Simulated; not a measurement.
**Ta2Se under changes of volume**

One of the cells (18.665 Å³/atom); the others are scaled copies at fixed shape and fractional positions:

```
Ta Se
1.0
     3.37500    0.00000    0.00000
     0.00000    3.37500    0.00000
     0.00000    0.00000    9.83200
Ta Se
4 2
Direct
  0.00000 0.50000 0.92240
  0.50000 0.00000 0.07760
  0.00000 0.50000 0.24470
  0.50000 0.00000 0.75530
  0.00000 0.50000 0.63350
  0.50000 0.00000 0.36650
```

| Quantity | Value |
| --- | --- |
| Program | unnamed code |
| Functional | r2SCAN |
| Potentials or basis | built-in PAW |
| Cutoff | 500 eV (not typed: the program's choice for these potentials) |
| k mesh | 8 × 8 × 3 |
| Occupations | fermi-dirac, width 0.05 eV |
| Spin | no spin polarisation |

```tsv
volume (Å³/atom)	energy over the lowest point (meV/atom)	pressure (GPa)	largest force (eV/Å)
17.546	46.48	13.2	0.520
17.919	?	?	?
18.292	5.97	4.5	0.052
18.665	0.00	0.7	0.154
19.039	2.32	-2.6	0.344
19.412	12.12	-5.7	0.518
19.785	28.67	-8.4	0.679
```

Problem. What does the run at 17.919 Å³/atom give?

Solution. Energy over the lowest point 21.14 meV/atom; pressure 8.6 GPa; largest force 0.276 eV/Å.

Worked out: A Birch-Murnaghan fit of order 3 (a polynomial in V^(-2/3)) to the other rows has its minimum at 18.74 Å³/atom with B0 = V·E''(V) = 175 GPa and B' = 4.2 at fixed shape and positions, which overstates the stiffness. It gives 21.13 meV/atom at 17.919 Å³/atom, against the run's 21.14, and -dE/dV = 8.6 GPa, against 8.6.

Energies are extrapolated to zero smearing.

Caveats: the PAW data sets come from PBE, with cores solved anew for the run's functional, which leaves a small shift of forces and pressure.

Run times: 7 timed runs behind this (r2SCAN single point; inputs of 6 atoms) took 13 to 18 s of wall time each (median 15 s), on one thread of Intel Xeon at 2.3 GHz. Launch command: `dft run input.yaml --threads 1 --pin off --max-ram 3584MiB --backend cpu --events-out ev --progress --plain --runs-dir out`. The hosts were shared, so the times are rough. The program was a development build.
